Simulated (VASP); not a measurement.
# BeS: molecular dynamics at constant pressure, by LANGEVIN_GAMMA_L and PMASS

BeS, F-43m (no. 216), 216 atoms in the cell. PBE, molecular dynamics; PAW potentials S, Be (PBE set).

| LANGEVIN_GAMMA_L | PMASS | Mean volume (Å³/atom) | Mean temperature of atoms and cell together (K) | Standard error of the mean temperature (K) | Relative fluctuation of the kinetic energy | Canonical value of that fluctuation |
|---|---|---|---|---|---|---|
| 5 | 5 | 14.830 | 696 | 4.0 | 0.057 | 0.056 |
| 5 | 100 | 14.829 | 696 | 3.7 | 0.057 | 0.056 |
| 5 | 1000 | 14.824 | 696 | 3.5 | 0.056 | 0.056 |
| 5 | 10000 | 14.818 | 698 | 4.1 | 0.057 | 0.056 |
| 1 | 500 | 14.829 | 696 | 3.4 | 0.056 | 0.056 |
| 50 | 500 | 14.820 | 696 | 3.6 | 0.057 | 0.056 |

Limits: the forces come from a machine-learned force field (ML_FF) trained on 32 atoms, 2x2x2 mesh in a run that isn't shown, not from a calculation at each step.

## Input of the first row

INCAR:
```
ML_LMLFF = T
ML_MODE = run
IBRION = 0
ISYM = 0
ML_OUTBLOCK = 10
TEBEG = 700
TEEND = 700
MDALGO = 3
ISIF = 3
LANGEVIN_GAMMA = 5 5
LANGEVIN_GAMMA_L = 5
PMASS = 5
NSW = 20000
POTIM = 1.0
RANDOM_SEED = 914100 0 0
```

KPOINTS:
```
k-points
0
Gamma
  1 1 1
```

POSCAR:
```
BeS
1.0
   14.5500000000      0.0000000000      0.0000000000
    0.0000000000     14.5500000000      0.0000000000
    0.0000000000      0.0000000000     14.5500000000
S Be
108 108
Direct
    0.0833333333      0.0833333333      0.0833333333
    0.0833333333      0.0833333333      0.4166666667
    0.0833333333      0.0833333333      0.7500000000
    0.0833333333      0.4166666667      0.0833333333
    0.0833333333      0.4166666667      0.4166666667
    0.0833333333      0.4166666667      0.7500000000
    0.0833333333      0.7500000000      0.0833333333
    0.0833333333      0.7500000000      0.4166666667
    0.0833333333      0.7500000000      0.7500000000
    0.4166666667      0.0833333333      0.0833333333
    0.4166666667      0.0833333333      0.4166666667
    0.4166666667      0.0833333333      0.7500000000
    0.4166666667      0.4166666667      0.0833333333
    0.4166666667      0.4166666667      0.4166666667
    0.4166666667      0.4166666667      0.7500000000
    0.4166666667      0.7500000000      0.0833333333
    0.4166666667      0.7500000000      0.4166666667
    0.4166666667      0.7500000000      0.7500000000
    0.7500000000      0.0833333333      0.0833333333
    0.7500000000      0.0833333333      0.4166666667
    0.7500000000      0.0833333333      0.7500000000
    0.7500000000      0.4166666667      0.0833333333
    0.7500000000      0.4166666667      0.4166666667
    0.7500000000      0.4166666667      0.7500000000
    0.7500000000      0.7500000000      0.0833333333
    0.7500000000      0.7500000000      0.4166666667
    0.7500000000      0.7500000000      0.7500000000
    0.0833333333      0.2500000000      0.2500000000
    0.0833333333      0.2500000000      0.5833333333
    0.0833333333      0.2500000000      0.9166666667
    0.0833333333      0.5833333333      0.2500000000
    0.0833333333      0.5833333333      0.5833333333
    0.0833333333      0.5833333333      0.9166666667
    0.0833333333      0.9166666667      0.2500000000
    0.0833333333      0.9166666667      0.5833333333
    0.0833333333      0.9166666667      0.9166666667
    0.4166666667      0.2500000000      0.2500000000
    0.4166666667      0.2500000000      0.5833333333
    0.4166666667      0.2500000000      0.9166666667
    0.4166666667      0.5833333333      0.2500000000
    0.4166666667      0.5833333333      0.5833333333
    0.4166666667      0.5833333333      0.9166666667
    0.4166666667      0.9166666667      0.2500000000
    0.4166666667      0.9166666667      0.5833333333
    0.4166666667      0.9166666667      0.9166666667
    0.7500000000      0.2500000000      0.2500000000
    0.7500000000      0.2500000000      0.5833333333
    0.7500000000      0.2500000000      0.9166666667
    0.7500000000      0.5833333333      0.2500000000
    0.7500000000      0.5833333333      0.5833333333
    0.7500000000      0.5833333333      0.9166666667
    0.7500000000      0.9166666667      0.2500000000
    0.7500000000      0.9166666667      0.5833333333
    0.7500000000      0.9166666667      0.9166666667
    0.2500000000      0.0833333333      0.2500000000
    0.2500000000      0.0833333333      0.5833333333
    0.2500000000      0.0833333333      0.9166666667
    0.2500000000      0.4166666667      0.2500000000
    0.2500000000      0.4166666667      0.5833333333
    0.2500000000      0.4166666667      0.9166666667
    0.2500000000      0.7500000000      0.2500000000
    0.2500000000      0.7500000000      0.5833333333
    0.2500000000      0.7500000000      0.9166666667
    0.5833333333      0.0833333333      0.2500000000
    0.5833333333      0.0833333333      0.5833333333
    0.5833333333      0.0833333333      0.9166666667
    0.5833333333      0.4166666667      0.2500000000
    0.5833333333      0.4166666667      0.5833333333
    0.5833333333      0.4166666667      0.9166666667
[... 95 lines left out ...]
    0.1666666667      0.0000000000      0.8333333333
    0.1666666667      0.3333333333      0.1666666667
    0.1666666667      0.3333333333      0.5000000000
    0.1666666667      0.3333333333      0.8333333333
    0.1666666667      0.6666666667      0.1666666667
    0.1666666667      0.6666666667      0.5000000000
    0.1666666667      0.6666666667      0.8333333333
    0.5000000000      0.0000000000      0.1666666667
    0.5000000000      0.0000000000      0.5000000000
    0.5000000000      0.0000000000      0.8333333333
    0.5000000000      0.3333333333      0.1666666667
    0.5000000000      0.3333333333      0.5000000000
    0.5000000000      0.3333333333      0.8333333333
    0.5000000000      0.6666666667      0.1666666667
    0.5000000000      0.6666666667      0.5000000000
    0.5000000000      0.6666666667      0.8333333333
    0.8333333333      0.0000000000      0.1666666667
    0.8333333333      0.0000000000      0.5000000000
    0.8333333333      0.0000000000      0.8333333333
    0.8333333333      0.3333333333      0.1666666667
    0.8333333333      0.3333333333      0.5000000000
    0.8333333333      0.3333333333      0.8333333333
    0.8333333333      0.6666666667      0.1666666667
    0.8333333333      0.6666666667      0.5000000000
    0.8333333333      0.6666666667      0.8333333333
    0.1666666667      0.1666666667      0.0000000000
    0.1666666667      0.1666666667      0.3333333333
    0.1666666667      0.1666666667      0.6666666667
    0.1666666667      0.5000000000      0.0000000000
    0.1666666667      0.5000000000      0.3333333333
    0.1666666667      0.5000000000      0.6666666667
    0.1666666667      0.8333333333      0.0000000000
    0.1666666667      0.8333333333      0.3333333333
    0.1666666667      0.8333333333      0.6666666667
    0.5000000000      0.1666666667      0.0000000000
    0.5000000000      0.1666666667      0.3333333333
    0.5000000000      0.1666666667      0.6666666667
    0.5000000000      0.5000000000      0.0000000000
    0.5000000000      0.5000000000      0.3333333333
    0.5000000000      0.5000000000      0.6666666667
    0.5000000000      0.8333333333      0.0000000000
    0.5000000000      0.8333333333      0.3333333333
    0.5000000000      0.8333333333      0.6666666667
    0.8333333333      0.1666666667      0.0000000000
    0.8333333333      0.1666666667      0.3333333333
    0.8333333333      0.1666666667      0.6666666667
    0.8333333333      0.5000000000      0.0000000000
    0.8333333333      0.5000000000      0.3333333333
    0.8333333333      0.5000000000      0.6666666667
    0.8333333333      0.8333333333      0.0000000000
    0.8333333333      0.8333333333      0.3333333333
    0.8333333333      0.8333333333      0.6666666667
```

Commands:
```
cat potpaw_PBE.64/S/POTCAR potpaw_PBE.64/Be/POTCAR > POTCAR
cp ../ML_FF ML_FF
mpirun -np 8 vasp_std > vasp.out
```

Changes of the last row against the first:
```
- LANGEVIN_GAMMA_L = 5
- PMASS = 5
+ LANGEVIN_GAMMA_L = 50
+ PMASS = 500
```

VASP 6.6.1 took 84 s on 8 cores (AMD EPYC 9R45 (Zen 5)), a shared host.
